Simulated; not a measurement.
# Ga2O3: Cu on a Ga site, part 2 of 4

What does Cu on a Ga site do to the electrons of Ga2O3? The defect is relaxed in a supercell and its densities are compared with the perfect crystal's.

DFT PBE, scalar-relativistic, plane waves, PAW. Earlier steps stand in the parts before.

## (3) Relaxing the defect cell

Atoms within 3.2 Å of the site are nudged at random by about 0.03 Å and given small starting moments, so that symmetry and spin can break.

Contents of input.yaml:

```yaml
crystal:
  lattice:
    - [0.0, -6.0742, -1.0e-06]
    - [4.721011, 1.51855, 5.630009]
    - [-7.492989, 1.51855, 5.630009]
  atoms:
    - { symbol: Cu, position: [0.2021770015, 0.4914197882, 0.3115060032], spin: 0.5 }
    - { symbol: Ga, position: [0.44865, 0.9878, 0.8068] }
    - { symbol: Ga, position: [0.6983803829, 0.4887561556, 0.3010675255] }
    - { symbol: Ga, position: [0.94865, 0.9878, 0.8068] }
    - { symbol: Ga, position: [0.05135, 0.0122, 0.1932] }
    - { symbol: Ga, position: [0.30135, 0.5122, 0.6932] }
    - { symbol: Ga, position: [0.55135, 0.0122, 0.1932] }
    - { symbol: Ga, position: [0.80135, 0.5122, 0.6932] }
    - { symbol: Ga, position: [0.078505, 0.81567, 0.49835] }
    - { symbol: Ga, position: [0.328505, 0.31567, 0.99835] }
    - { symbol: Ga, position: [0.578505, 0.81567, 0.49835] }
    - { symbol: Ga, position: [0.828505, 0.31567, 0.99835] }
    - { symbol: Ga, position: [0.171495, 0.68433, 0.00165] }
    - { symbol: Ga, position: [0.421495, 0.18433, 0.50165] }
    - { symbol: Ga, position: [0.671495, 0.68433, 0.00165] }
    - { symbol: Ga, position: [0.921495, 0.18433, 0.50165] }
    - { symbol: O, position: [0.02745, 0.2194, 0.8904] }
    - { symbol: O, position: [0.52745, 0.2194, 0.8904] }
    - { symbol: O, position: [0.2714147983, 0.7194672034, 0.3869161812], spin: 0.5 }
    - { symbol: O, position: [0.77745, 0.7194, 0.3904] }
    - { symbol: O, position: [0.22255, 0.2806, 0.6096] }
    - { symbol: O, position: [0.72255, 0.2806, 0.6096] }
    - { symbol: O, position: [0.47255, 0.7806, 0.1096] }
    - { symbol: O, position: [0.97255, 0.7806, 0.1096] }
    - { symbol: O, position: [0.1426110235, 0.4498681094, 0.1094729992], spin: 0.5 }
    - { symbol: O, position: [0.3908, 0.9549, 0.6083] }
    - { symbol: O, position: [0.6408, 0.4549, 0.1083] }
    - { symbol: O, position: [0.8908, 0.9549, 0.6083] }
    - { symbol: O, position: [0.1092, 0.0451, 0.3917] }
    - { symbol: O, position: [0.3592, 0.5451, 0.8917] }
    - { symbol: O, position: [0.6092, 0.0451, 0.3917] }
    - { symbol: O, position: [0.8592, 0.5451, 0.8917] }
    - { symbol: O, position: [0.06415, 0.6242, 0.6324] }
    - { symbol: O, position: [0.56415, 0.6242, 0.6324] }
    - { symbol: O, position: [0.31415, 0.1242, 0.1324] }
    - { symbol: O, position: [0.81415, 0.1242, 0.1324] }
    - { symbol: O, position: [0.18585, 0.8758, 0.8676] }
    - { symbol: O, position: [0.68585, 0.8758, 0.8676] }
    - { symbol: O, position: [0.4323039887, 0.3716556016, 0.3691282725], spin: 0.5 }
    - { symbol: O, position: [0.9391083163, 0.372737539, 0.3699478624], spin: 0.5 }
magnetization:
  spin_polarized: true
basis:
  ecutwfc: 420
  fft_grid_basis: typed
kpoints:
  mp_grid: { grid: [2, 2, 1] }
hamiltonian:
  xc: pbe
  pseudopotentials: { kind: paw }
scf:
  occupations: { method: gaussian, width: 0.05 }
output:
  forces: true
  stress: false
  eigenvalues: false
  bader: false
  write_density: false
  volumetric_format: npy
  populations: true
relax:
  adjacent_minimum: "off"
  max_steps: 25
  f_tol: 0.05
```

Command:

```console
$ dft run input.yaml --threads 4 --pin off --max-ram 10240MiB --backend cpu --events-out ev --progress --plain --runs-dir out
```

Output:

```text
settings of this run that can trade accuracy for cost: output.eigenvalues: false. Do not mix this run's numbers with those of runs without the same settings; the input reference describes each key
Warning: RAYON_NUM_THREADS=4 ignored (pool sized by the plan → 4); use --threads N
Engine: dft, x86_64-unknown-linux-gnu
Pseudopotentials: kind: paw
Pseudopotential: Cu, paw, valence charge 19, recommended cutoff 420 eV (normal), Cu.paw
Pseudopotential: Ga, paw, valence charge 13, recommended cutoff 420 eV (normal), Ga.paw
Pseudopotential: O, paw, valence charge 6, recommended cutoff 420 eV (normal), O.paw
Functional definition: PBE
  parameter kappa = 0.804
  parameter beta = 0.06672455060314922
  exchange = pbe_x(kappa = kappa, mu = beta*pi^2/3)
  correlation = pbe_c(beta = beta)
Crystal: 40 atoms, lattice volume = 417.692 Å³
Basis set: ecut = 420 eV, 8183 PW (Γ), exchange–correlation on 90×108×128 points (8 copies of the dense FFT grid, shifted against one another)
Bands: 221, of which v1, the nominal top of the filled ones, is band 179 counted from 1 (178 counted from 0)
Symmetry: 1 space group operations
Space group: P1 (ITA 1), of the structure as read, at distance tolerance 7.5e-5 Å
Magnetic group: BNS 1.1 (UNI 1), of the structure as read, at distance tolerance 7.5e-5 Å
k-points: 4
Non-local potential: Cu, projectors of the file, l = 0: 3, l = 1: 2, l = 2: 3, l = 3: 1
Non-local potential: Ga, projectors of the file, l = 0: 2, l = 1: 2, l = 2: 3, l = 3: 1
Non-local potential: O, projectors of the file, l = 0: 2, l = 1: 2, l = 2: 1
PAW form: soft (Blöchl's): semilocal exchange-correlation on the pseudo side does not see the compensation charge
PAW one-centre angular grid: Cu, 590 points (default); XC on 64 Gauss nodes
PAW one-centre angular grid: Ga, 590 points (default); XC on 64 Gauss nodes
PAW one-centre angular grid: O, 110 points (default); XC on 64 Gauss nodes
Initial density: superposition of atomic densities (chi_scale 0.1, normalization cell, long waves kept (reshape's long-wave potential 0.06 eV rms))
Starting moments: Σ|m| = 2.5 μB on 5 of 40 sites
Initial wavefunctions: pseudopotential atomic-orbital guess
Functional: x = pbe(κ = 0.804, μ = 0.2195149727645171), c = pbe(β = 0.06672455060314922)
SCF iter   1: F=—  HF=-77005.108511 eV  |F-HF|=—  |Δ(HF+E_count)|=         —  Δρ=5.76e-2 (↑5.50e-2 ↓5.76e-2)  dr2=2.56e1  dr2_m=7.91e-1  M=2.000 μB ∫|m|=2.132 μB  β_m=0.30  ethr=3.10e-3  ⟨swp⟩=5.5  Hψ=6051  notcnv=0  defer=41
preconditioner: auto → Kerker (q_TF=auto, 2.659 Å⁻¹)  [metal: Δε(μ)=0.037 eV  Ē_g=18.605 eV  σ=0.050 eV  W_gap=0.39  n_scr=128 (ndim 8)  ℏωp=34.0 eV  f_vac=0.000  D(μ)=8.73/eV (n_scr^D=52)]
spin=Collinear: Kerker preconditioning applied to the charge; magnetization (m = ρ↑ − ρ↓) channel mixes plain (no charge-response kernel on spin).
SCF iter   2: F=—  HF=-77000.589750 eV  |F-HF|=—  |Δ(HF+E_count)|=    4.52e0  Δρ=3.88e-2 (↑3.71e-2 ↓3.88e-2)  dr2=1.18e1  dr2_m=3.95e-1  M=2.000 μB ∫|m|=2.113 μB  β_m=0.30  ethr=3.10e-3  ⟨swp⟩=3.0  Hψ=3382  notcnv=0  defer=279
SCF iter   3: F=—  HF=-76997.122590 eV  |F-HF|=—  |Δ(HF+E_count)|=    3.47e0  Δρ=1.38e-2 (↑1.26e-2 ↓1.38e-2)  dr2=1.26e0  dr2_m=1.94e-1  M=2.000 μB ∫|m|=2.103 μB  β_m=0.30  ethr=3.10e-3  ⟨swp⟩=2.2  Hψ=2778  notcnv=0  defer=279
SCF iter   4: F=—  HF=-76996.853083 eV  |F-HF|=—  |Δ(HF+E_count)|=   2.70e-1  Δρ=7.10e-3 (↑6.55e-3 ↓7.10e-3)  dr2=2.31e-1  dr2_m=1.14e-1  M=2.000 μB ∫|m|=2.096 μB  β_m=0.30  ethr=3.51e-4  ⟨swp⟩=2.1  Hψ=3307  notcnv=0  defer=278
SCF iter   5: F=—  HF=-76996.919846 eV  |F-HF|=—  |Δ(HF+E_count)|=   6.68e-2  Δρ=5.55e-3 (↑5.55e-3 ↓4.87e-3)  dr2=1.32e-1  dr2_m=4.78e-2  M=2.000 μB ∫|m|=2.091 μB  β_m=0.30  ethr=6.46e-5  ⟨swp⟩=3.0  Hψ=2758  notcnv=0  defer=278
SCF iter   6: F=—  HF=-76996.953088 eV  |F-HF|=—  |Δ(HF+E_count)|=   3.32e-2  Δρ=3.51e-3 (↑2.90e-3 ↓3.51e-3)  dr2=5.71e-2  dr2_m=2.96e-2  M=2.000 μB ∫|m|=2.089 μB  β_m=0.30  ethr=3.69e-5  ⟨swp⟩=2.0  Hψ=2756  notcnv=0  defer=278
Mixer restart at iter 6: flushing history
spin-set hold released at iteration 6 (site moments contracting): the magnetisation degrees of freedom join the quasi-Newton model from the next iteration; the mixer history was flushed
SCF iter   7: F=—  HF=-76996.958094 eV  |F-HF|=—  |Δ(HF+E_count)|=   5.01e-3  Δρ=2.34e-3 (↑2.34e-3 ↓1.98e-3)  dr2=3.91e-2  dr2_m=1.18e-2  M=2.000 μB ∫|m|=2.087 μB  β_m=0.55  ethr=1.60e-5  ⟨swp⟩=2.0  Hψ=1666  notcnv=0  defer=278
preconditioner: auto → Resta (q_TF=auto, 2.659 Å⁻¹)  ε∞=4.7  [insulator: Δε(μ)=0.080 eV  Ē_g=17.565 eV  σ=0.050 eV  W_gap=0.54  n_scr=128 (ndim 8)  ℏωp=34.0 eV  f_vac=0.004  D(μ)=7.90/eV (n_scr^D=42)  ε∞_Penn≈4.7]
spin=Collinear: Resta preconditioning applied to the charge; magnetization (m = ρ↑ − ρ↓) channel mixes plain (no charge-response kernel on spin).
SCF iter   8: F=—  HF=-76996.977779 eV  |F-HF|=—  |Δ(HF+E_count)|=   1.97e-2  Δρ=4.23e-3 (↑7.35e-4 ↓4.23e-3)  dr2=7.65e-2  dr2_m=1.54e-2  M=2.000 μB ∫|m|=2.087 μB  β_m=0.45  ethr=1.09e-5  ⟨swp⟩=2.0  Hψ=2933  notcnv=0  defer=278
SCF iter   9: F=—  HF=-76996.973257 eV  |F-HF|=—  |Δ(HF+E_count)|=   4.52e-3  Δρ=1.09e-3 (↑3.41e-4 ↓1.09e-3)  dr2=5.76e-3  dr2_m=1.03e-3  M=2.000 μB ∫|m|=2.083 μB  β_m=0.44  ethr=1.09e-5  ⟨swp⟩=2.0  Hψ=3409  notcnv=0  defer=278
SCF iter  10: F=—  HF=-76996.973462 eV  |F-HF|=—  |Δ(HF+E_count)|=   2.05e-4  Δρ=4.72e-4 (↑2.57e-4 ↓4.72e-4)  dr2=1.16e-3  dr2_m=3.54e-4  M=2.000 μB ∫|m|=2.083 μB  β_m=0.72  ethr=1.61e-6  ⟨swp⟩=2.0  Hψ=2989  notcnv=0  defer=278
SCF iter  11: F=—  HF=-76996.974129 eV  |F-HF|=—  |Δ(HF+E_count)|=   6.67e-4  Δρ=4.44e-4 (↑1.21e-4 ↓4.44e-4)  dr2=1.08e-3  dr2_m=1.28e-4  M=2.000 μB ∫|m|=2.083 μB  β_m=0.60  ethr=3.23e-7  ⟨swp⟩=2.0  Hψ=2760  notcnv=0  defer=278
SCF iter  12: F=—  HF=-76996.974033 eV  |F-HF|=—  |Δ(HF+E_count)|=   9.61e-5  Δρ=1.52e-4 (↑4.31e-5 ↓1.52e-4)  dr2=1.39e-4  dr2_m=1.37e-5  M=2.000 μB ∫|m|=2.083 μB  β_m=0.64  ethr=3.02e-7  ⟨swp⟩=2.0  Hψ=2745  notcnv=0  defer=278
SCF iter  13: F=-76996.974027 eV  HF=-76996.974029 eV  |F-HF|=1.66e-6  |Δ(HF+E_count)|=   3.60e-6  Δρ=3.80e-5 (↑1.16e-5 ↓3.80e-5)  dr2=5.62e-6  dr2_m=1.17e-6  M=2.000 μB ∫|m|=2.084 μB  ethr=1.75e-8  ⟨swp⟩=2.0  Hψ=4723  notcnv=0
SCF 1 converged in 13 iterations: F = -76996.974027 eV  dr2 = 5.62e-6
relax step   1: F+E_penalty+E_count = -76996.97402746 eV  Δ(F+E_penalty+E_count) = +0.000e0 eV  max|allowed force component| = 1.299e0 eV/Å  Δτ_max = 0.0000 Å  (13 SCF iters, dr2 threshold 6.25e-5 eV, accepted)
[... 13 lines left out ...]
relax step   2: F+E_penalty+E_count = -76997.13093241 eV  Δ(F+E_penalty+E_count) = -1.569e-1 eV  max|allowed force component| = 7.474e-1 eV/Å  Δτ_max = 0.0444 Å  (6 SCF iters, dr2 threshold 1.00e-4 eV, accepted)
[... 10 lines left out ...]
relax step   3: F+E_penalty+E_count = -76997.21163894 eV  Δ(F+E_penalty+E_count) = -8.071e-2 eV  max|allowed force component| = 1.502e-1 eV/Å  Δτ_max = 0.0936 Å  (7 SCF iters, dr2 threshold 3.49e-5 eV, accepted)
[... 13 lines left out ...]
relax step   4: F+E_penalty+E_count = -76997.21655234 eV  Δ(F+E_penalty+E_count) = -4.913e-3 eV  max|allowed force component| = 7.541e-2 eV/Å  Δτ_max = 0.0311 Å  (10 SCF iters, accepted)
[... 12 lines left out ...]
relax step   5: F+E_penalty+E_count = -76997.21768208 eV  Δ(F+E_penalty+E_count) = -1.130e-3 eV  max|allowed force component| = 2.038e-2 eV/Å  Δτ_max = 0.0102 Å  (9 SCF iters, accepted)
SCF converged after 9 iterations
Magnetization: 2.0000 μB (180.0000 up, 178.0000 down)
Absolute magnetization: 2.0909 μB (∫|ρ↑−ρ↓|, with the PAW one-centre terms)
Spin contamination: 0.0033 ħ² per cell (⟨S²⟩ above its minimum at these occupations)
Per-site moments (μB) at R_I (Å): [(0.8204762433958417, 0.7535973605771749), (0.00023687611032691206, 0.7563449880654364), (0.002734925736527636, 0.7577164922864709), (0.0003419549612042089, 0.7549453356004149), (0.00013267811297774134, 0.7584263787331567), (0.00027795772219785074, 0.7562480206925293), (5.4622931750768066e-5, 0.7583578060201102), (0.00039315023906873994, 0.7560448753526423), (0.0009404300735062185, 0.7961023128909072), (0.0003785535093414052, 0.799366446810234), (0.0006971742110162253, 0.7963118482360056), (0.00019964002131781468, 0.798535833518862), (0.0010862298644432643, 0.7985730186395997), (0.001483738488415735, 0.7965516243034507), (-5.453809599194505e-5, 0.797169371872742), (0.0017061975237428414, 0.7946783290178779), (0.015282043283867324, 0.7549453356004149), (0.0017993663979305235, 0.7563449880654364), (0.23867307899226592, 0.7535973605771749), (0.004632105252662775, 0.7577164922864709), (0.005138535952688132, 0.7562480206925293), (0.0248515518751262, 0.7560448753526423), (0.0034165604507123267, 0.7585994140580931), (0.0040450294994088705, 0.7604531195891693), (0.15153424190397713, 0.7709979709126895), (0.010729788900967657, 0.767391144861717), (0.0013502124359136682, 0.7692497704131569), (0.0020625974928306272, 0.7695886451440751), (0.00985887427257821, 0.7696886691351865), (0.011277551219446173, 0.7707812905488084), (0.02314824832983404, 0.7694412155652349), (0.011461622965645858, 0.767948645514696), (0.008665866494611058, 0.7590974168776464), (0.00993649350016152, 0.759028144598893), (0.006629455620243717, 0.7591247417484024), (0.006359275291795451, 0.7583578060201102), (0.002814130158179961, 0.7592906562295114), (0.00202741130755519, 0.7595801210732965), (0.2160964535034251, 0.758820147401377), (0.21613446931228136, 0.7597324614000803)]
Free energy (F): -76997.217682 eV
Harris-Foulkes:  -76997.217682 eV  (|F-HF|=4.03e-8)
Internal energy: -76997.207922 eV  (E = F + TS)
E sigma→0 (E₀):  -76997.212802 eV
Entropy (-TS):   -0.009760 eV (-0.244 meV/atom)
Fermi energy:    8.824440 eV
--- Per-component energies (eV) ---
  E_band       = -832.515398
  E_kinetic    = 6263.085053
  E_local      = -39562.917472  (includes V_loc(G=0)·N_el)
  E_nonlocal   = 8035.529145
  E_hartree    = 17675.539199
  E_xc         = -2872.489885
  E_vxc        = -3220.854726  (∫ρ·V_xc dr)
  E_paw        = -35424.364714  (= ΣΔE_a)
  E_vpaw       = -7698.497954  (= ΣTr[D̂ρ^β])
  E_aug_tail   = 0.057895  (compensation charges beyond the density's cutoff)
  E_ewald      = -31111.647144
  E_smearing   = -0.009760  (= −TS)
  E_closure    = 0.000000  (closes the sum)
  Σ components = -76997.217682   (vs F -76997.217682, Δ=0.00e0)
--- Forces (eV/Å), atoms counted from 1 ---
  atom   1  Cu     0.00142611    -0.00117894     0.00880854
  atom   2  Ga     0.00227775     0.00023501    -0.00666882
  atom   3  Ga     0.00179303    -0.00848161     0.00175708
  atom   4  Ga     0.00517213     0.00056625    -0.00098849
  atom   5  Ga    -0.00161305    -0.00633317    -0.00238642
  atom   6  Ga     0.00415368    -0.00017498     0.00085953
  atom   7  Ga    -0.00167392     0.00728691    -0.00087575
  atom   8  Ga     0.00254155    -0.00123410    -0.00218647
  atom   9  Ga     0.01207933     0.00579451    -0.01157471
  atom  10  Ga    -0.02037774     0.00446032     0.01530120
  atom  11  Ga     0.01231907    -0.00477708    -0.01056790
  atom  12  Ga    -0.00982014    -0.00498430     0.01697507
  atom  13  Ga    -0.01347232     0.00059156     0.01628469
  atom  14  Ga     0.01053599    -0.00507888    -0.01459432
  atom  15  Ga    -0.01428461    -0.00077557     0.01672818
  atom  16  Ga     0.00858693     0.00525136    -0.01653433
  atom  17  O      0.00715445     0.00066881    -0.00704563
  atom  18  O      0.00680616     0.00201821    -0.00394612
  atom  19  O      0.00354178    -0.00112865     0.00459854
  atom  20  O     -0.00501830    -0.00671850     0.00445033
  atom  21  O     -0.00687562    -0.00015552     0.00383099
  atom  22  O     -0.00626849    -0.00140069     0.00514620
  atom  23  O      0.00586980    -0.00029685    -0.00859616
  atom  24  O      0.00453642     0.00499406    -0.00697968
  atom  25  O      0.00649213     0.01036033    -0.00354621
  atom  26  O     -0.00436726     0.00086587     0.00487687
  atom  27  O      0.00614466    -0.00292564    -0.00758725
  atom  28  O     -0.00636808     0.00214108     0.00337350
  atom  29  O     -0.00272453     0.00380150     0.00541262
  atom  30  O      0.00025438    -0.00190188    -0.00404624
  atom  31  O     -0.00475057    -0.00272575     0.00472372
  atom  32  O      0.00404276    -0.00006238    -0.00214738
  atom  33  O     -0.00747788     0.00366360     0.00252332
  atom  34  O     -0.00805651    -0.00105443     0.00387112
  atom  35  O      0.00919546    -0.00307361    -0.00357700
  atom  36  O      0.00775781    -0.00015522    -0.00229249
  atom  37  O      0.00064176    -0.00238561    -0.00240252
  atom  38  O      0.00293685    -0.00040212    -0.00174716
  atom  39  O     -0.00716852     0.00362541     0.00130787
  atom  40  O     -0.00593871     0.00106513    -0.00052166
  max |Σ_I F_I| component: 1.67e-5 eV/Å
--- Relaxed structure (5 steps of the walk, 5 accepted, 0 SCFs on fresh bases) ---
  F+E_penalty+E_count = -76997.21768208 eV   max|allowed force component| = 2.038e-2 eV/Å
  atoms:
    - { symbol: Cu, position: [0.19933053747185217, 0.49782883000538686, 0.30038052522472947] }
    - { symbol: Ga, position: [0.4492105155789466, 0.9886349722019111, 0.8076091880181188] }
    - { symbol: Ga, position: [0.6989508252220276, 0.4924987076707353, 0.30508381264477924] }
    - { symbol: Ga, position: [0.9489242581806461, 0.9873046391591045, 0.8071010220892562] }
    - { symbol: Ga, position: [0.05105099129652631, 0.01106687031582683, 0.19356622120040812] }
    - { symbol: Ga, position: [0.30059650414334643, 0.5111074725034433, 0.6923232689095695] }
    - { symbol: Ga, position: [0.5502006097460356, 0.008718119922078174, 0.19376993262748177] }
    - { symbol: Ga, position: [0.8010531543453727, 0.5097673506548651, 0.6941023066191866] }
    - { symbol: Ga, position: [0.07792834768034568, 0.8175371203851872, 0.49999314145117624] }
    - { symbol: Ga, position: [0.32766125358921944, 0.31447177034126755, 0.9966510679842451] }
    - { symbol: Ga, position: [0.5820557623031182, 0.8175423045592034, 0.5005307021854911] }
    - { symbol: Ga, position: [0.8280493348448374, 0.3140098752014639, 0.9974695198704214] }
    - { symbol: Ga, position: [0.17083990782995662, 0.6816931715297132, 0.0025419813303284577] }
    - { symbol: Ga, position: [0.42095148985121866, 0.18593600032773056, 0.5015716436786479] }
    - { symbol: Ga, position: [0.671306771027044, 0.6826391997339952, 0.0028631632157811726] }
    - { symbol: Ga, position: [0.9229041707557426, 0.18652486949596794, 0.5012470643300415] }
    - { symbol: O, position: [0.02622440693960648, 0.22197906540712303, 0.8831232558841001] }
    - { symbol: O, position: [0.5276461086635142, 0.22292252888104497, 0.8854971255207857] }
    - { symbol: O, position: [0.28042646353058337, 0.7223388029050664, 0.39407295634642503] }
    - { symbol: O, position: [0.7784957719510479, 0.7256568744847266, 0.38623783783564564] }
    - { symbol: O, position: [0.22235584680887996, 0.27702000342750155, 0.6140944887705314] }
    - { symbol: O, position: [0.7229018728833649, 0.27690696504800566, 0.6135506249840987] }
    - { symbol: O, position: [0.47099010903548966, 0.7737934882656856, 0.115525455170747] }
    - { symbol: O, position: [0.9735401577173419, 0.7754530704964591, 0.11536858354227286] }
    - { symbol: O, position: [0.1361234971331217, 0.4437136405838629, 0.10324209074279597] }
    - { symbol: O, position: [0.39103203733944575, 0.9547683004672157, 0.6094783541806723] }
    - { symbol: O, position: [0.6393501738079655, 0.4518403017956152, 0.10697157796886035] }
    - { symbol: O, position: [0.8906671576470533, 0.9537634380590251, 0.6083762229748212] }
    - { symbol: O, position: [0.11113480093136496, 0.047268665062809245, 0.39213816909666666] }
    - { symbol: O, position: [0.35956181633355044, 0.5471032127318547, 0.8911972004092235] }
    - { symbol: O, position: [0.6088814814434349, 0.04708918333667536, 0.3921180472019244] }
    - { symbol: O, position: [0.8599723290705956, 0.5471707006700672, 0.8921340184341806] }
    - { symbol: O, position: [0.0626429808165832, 0.6238175946000701, 0.6311842194581682] }
    - { symbol: O, position: [0.5648892901284719, 0.623980454805102, 0.631938853939713] }
    - { symbol: O, position: [0.3134221995808095, 0.12157586304552573, 0.12981363318688707] }
    - { symbol: O, position: [0.8114653951627664, 0.12057321388333293, 0.1298379035182867] }
    - { symbol: O, position: [0.18682556628489908, 0.8752918858323675, 0.8703011377041263] }
    - { symbol: O, position: [0.6866020523106973, 0.8755946029635817, 0.8705857482446875] }
    - { symbol: O, position: [0.4385336405252351, 0.3784082955618122, 0.3691121734223081] }
    - { symbol: O, position: [0.9340459212879414, 0.3770929708775884, 0.367834604082409] }
--- Löwdin populations: 40 sites ---
  site symbol       q [e]    m [muB]
     0     Cu     17.6117     0.7657
     1     Ga     11.9498    -0.0003
     2     Ga     11.9914    -0.0135
     3     Ga     11.9503    -0.0004
     4     Ga     11.9536    -0.0012
     5     Ga     11.9531    -0.0017
     6     Ga     11.9523    -0.0016
     7     Ga     11.9492    -0.0018
     8     Ga     11.9823    -0.0044
     9     Ga     11.9801    -0.0029
    10     Ga     11.9829    -0.0052
    11     Ga     11.9800    -0.0032
    12     Ga     11.9927    -0.0020
    13     Ga     11.9809    -0.0039
    14     Ga     11.9761    -0.0008
    15     Ga     11.9793    -0.0038
    16      O      6.6542     0.0179
    17      O      6.6565     0.0021
    18      O      6.6871     0.3134
    19      O      6.6596     0.0058
    20      O      6.6551     0.0064
    21      O      6.6482     0.0302
    22      O      6.6606     0.0040
    23      O      6.6624     0.0048
    24      O      6.6862     0.1980
    25      O      6.6332     0.0124
    26      O      6.6351     0.0018
    27      O      6.6339     0.0024
    28      O      6.6311     0.0111
    29      O      6.6324     0.0130
    30      O      6.6279     0.0262
    31      O      6.6315     0.0131
    32      O      6.6496     0.0102
    33      O      6.6493     0.0115
    34      O      6.6501     0.0078
    35      O      6.6500     0.0075
    36      O      6.6519     0.0033
    37      O      6.6504     0.0024
    38      O      6.6821     0.2809
    39      O      6.6824     0.2801
  spilling = 0.003278 (of n_electrons = 358.000000)
settings of this run that can trade accuracy for cost: output.eigenvalues: false. Do not mix this run's numbers with those of runs without the same settings; the input reference describes each key
```

It took 57 s on 4 threads of Intel Xeon Platinum 8259CL at 2.50GHz (Skylake/Cascade Lake), shared host; peak memory 2.1 GiB.

```tsv
step	energy from step 1 (eV)	largest force component (eV/Å)
1	0.000	1.299
2	-0.157	0.747
3	-0.238	0.150
4	-0.243	0.075
5	-0.244	0.020
```

[end of part 2 of 4]
